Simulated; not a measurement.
Input and output of a single-point calculation on a 12-atom cell of TaNO (C2/m) from a materials database (PBE0). Cell and atoms come from a relaxation with r2SCAN.

Input file:
```yaml
crystal:
  lattice:
    - [6.5312429076, -1.9284503371, -0.001582999]
    - [6.5312429076, 1.9284503371, -0.001582999]
    - [-2.0400079549, 0.0, 6.4049482787]
  atoms:
    - { symbol: Ta, position: [0.6022888059, 0.6022888059, 0.2078098308] }
    - { symbol: Ta, position: [0.3977111941, 0.3977111941, 0.7921901692] }
    - { symbol: Ta, position: [0.3114531939, 0.3114531939, 0.1950876507] }
    - { symbol: Ta, position: [0.6885468061, 0.6885468061, 0.8049123493] }
    - { symbol: "N", position: [0.7585978544, 0.7585978544, 0.1476347263] }
    - { symbol: "N", position: [0.2414021456, 0.2414021456, 0.8523652737] }
    - { symbol: "N", position: [0.4457433739, 0.4457433739, 0.1369748379] }
    - { symbol: "N", position: [0.5542566261, 0.5542566261, 0.8630251621] }
    - { symbol: O, position: [0.6402777798, 0.6402777798, 0.5064808869] }
    - { symbol: O, position: [0.3597222202, 0.3597222202, 0.4935191131] }
    - { symbol: O, position: [0.8649387565, 0.8649387565, 0.7892356042] }
    - { symbol: O, position: [0.1350612435, 0.1350612435, 0.2107643958] }
kpoints:
  mp_grid: { grid: [4, 4, 2] }
  band_path:
    path:
      - [0.0, 0.0, 0.0]
      - [-0.2740101732, 0.2740101732, 0.0]
      - [-0.7259898268, -0.2740101732, 0.0]
      - [-0.5, -0.5, 0.0]
      - [-0.5, -0.5, 0.5]
      - [-0.7401604551, -0.2598395449, 0.5]
      - [-0.2598395449, 0.2598395449, 0.5]
      - [0.0, 0.0, 0.5]
      - [-0.5, 0.0, 0.5]
      - [0.166667, -0.166667, 0.0]
      - [0.135417, 0.135417, 0.197917]
    npoints: 1
hamiltonian:
  xc: pbe0
scf:
  occupations: { method: fixed }
  n_extra_bands: 7
output:
  forces: true
  stress: true
  eigenvalues: true
```

Wall time 47 s on 1 × NVIDIA H100 80GB HBM3 with 2 threads of AMD EPYC 7R13 Processor (Zen 3), on a shared host; peak host memory 2.7 GiB.

Task: What does the program print?

Result: Main lines of the log:
```
scf.n_extra_bands = 7 over 48 filled bands (N_el = 96.0): the run solves 55 bands
Functional definition: PBE0
Crystal: 12 atoms, lattice volume = 161.330 Å³
Basis set: ecut = 420 eV, 3163 PW (Γ)
Symmetry: 4 space group operations
Space group: C2/m (ITA 12)
k-points: 14 of 32
Exchange kernel: α = 0.2500, full range, Wigner–Seitz truncation, v(0) = 9904.0160 eV·Å³, q-mesh 4×4×2
hybrid outer 1: dexx = +8.533e-2 eV, tail = 8.24e-5 eV
hybrid outer 2: dexx = +2.697e-6 eV, tail = 2.77e-8 eV, Δε = 1.89e-3 eV, ΔF = 4.18e-3 eV/Å
NSCF: frozen V_eff on 11 k-points
Free energy (F): -43540.041886 eV
Fermi energy:    8.004130 eV
--- Per-component energies (eV) ---
  E_band       = -1091.093076
  E_kinetic    = 2675.688536
  E_local      = -6773.013052
  E_nonlocal   = 432.270496
  E_hartree    = 2481.727422
  E_xc         = -1084.278658
  E_vxc        = -1152.332834
  E_exx        = -316.012062
  E_paw        = -34724.361733
  E_vpaw       = -605.146829
  E_ewald      = -6218.416368
  E_core_change = -13.657141
--- Forces (eV/Å), atoms counted from 1 ---
  atom   1  Ta      0.02290      0.00000      0.00194
  atom   2  Ta    -0.02290      0.00000    -0.00194
  atom   3  Ta      0.03286      0.00000      0.01499
  atom   4  Ta    -0.03286      0.00000    -0.01499
  atom   5  N     -0.06579      0.00000    -0.08245
  atom   6  N       0.06579      0.00000      0.08245
  atom   7  N     -0.01763      0.00000    -0.07056
  atom   8  N       0.01763      0.00000      0.07056
  atom   9  O     -0.00936      0.00000      0.00843
  atom  10  O       0.00936      0.00000    -0.00843
  atom  11  O     -0.04435      0.00000    -0.00375
  atom  12  O       0.04435      0.00000      0.00375
--- Stress (GPa, compression-positive) ---
       -1.035903       0.000000       0.106804
        0.000000      -0.749044       0.000000
        0.106804       0.000000      -1.505025
  P = ⅓ Tr σ = -1.0967 GPa (-10.967 kbar)
```
Only the leading digits can be foreseen; the rest is this run's record.

Levels at the listed points, from bands.tsv (eV from the Fermi energy, bands near the gap, counted from 0):
```tsv
# k_distance	band_43	band_44	band_45	band_46	band_47	band_48	band_49	band_50	band_51
# fermi_ev = 8.004130
# [0, 0, 0] at k_distance = 0.000000
# [-0.2740101732, 0.2740101732, 0] at k_distance = 0.892767
# [-0.7259898268, -0.2740101732, 0] at k_distance = 1.421312
# [-0.5, -0.5, 0] at k_distance = 2.157622
# [-0.5, -0.5, 0.5] at k_distance = 2.648154
# [-0.7401604551, -0.2598395449, 0.5] at k_distance = 3.430634
# [-0.2598395449, 0.2598395449, 0.5] at k_distance = 3.939547
# [0, 0, 0.5] at k_distance = 4.786144
# [-0.5, 0, 0.5] at k_distance = 5.638899
# [0.166667, -0.166667, 0] at k_distance = 7.078382
# [0.135417, 0.135417, 0.197917] at k_distance = 7.684519
# levels_relative_to = fermi_ev
0.000	-1.122	-0.791	-0.772	-0.723	-0.196	4.421	4.689	4.939	5.360
0.893	-1.569	-0.991	-0.962	-0.615	0.008	4.436	5.412	5.813	5.856
1.421	-1.569	-0.991	-0.962	-0.615	0.008	4.436	5.412	5.813	5.856
2.158	-1.538	-1.337	-0.691	-0.119	-0.091	4.301	4.905	4.986	5.646
2.648	-1.502	-1.125	-0.492	-0.380	-0.132	4.526	4.960	5.467	5.612
3.431	-1.230	-1.166	-1.092	-0.732	-0.065	4.764	5.255	5.888	5.896
3.940	-1.230	-1.166	-1.092	-0.732	-0.065	4.764	5.255	5.888	5.896
4.786	-1.339	-1.042	-0.873	-0.800	-0.163	4.268	4.700	5.434	5.679
5.639	-1.153	-1.059	-0.830	-0.687	-0.116	5.008	5.344	5.560	5.863
7.078	-1.326	-1.219	-0.798	-0.792	0.103	4.546	5.236	5.448	5.742
7.685	-1.574	-1.087	-0.665	-0.589	-0.308	4.222	4.901	4.914	5.598
```
In order the rows are Γ, C, C₂, Y₂, M₂, D, D₂, A, L₂, Γ–C (0.61), (0.135, 0.135, 0.198).

The PBE0 gap is indirect, 4.12 eV (Γ–C (0.61 of the way from Γ) to k = (0.135, 0.135, 0.198)), below the direct gap of 4.39 eV at Y₂. The gap is the least over the mesh and the extra points. The mean pressure at these positions is -1.1 GPa, compression counted positive. (The program warns that its thresholds are loose for a hybrid's stress.) The largest force is 0.11 eV/Å.

Calculated for a static, non-magnetic cell.

Spin-orbit coupling is left out, which matters wherever the heavy atoms make up the band edges.

The meshes of the hybrids are coarse, so their gaps aren't converged to the digits shown.
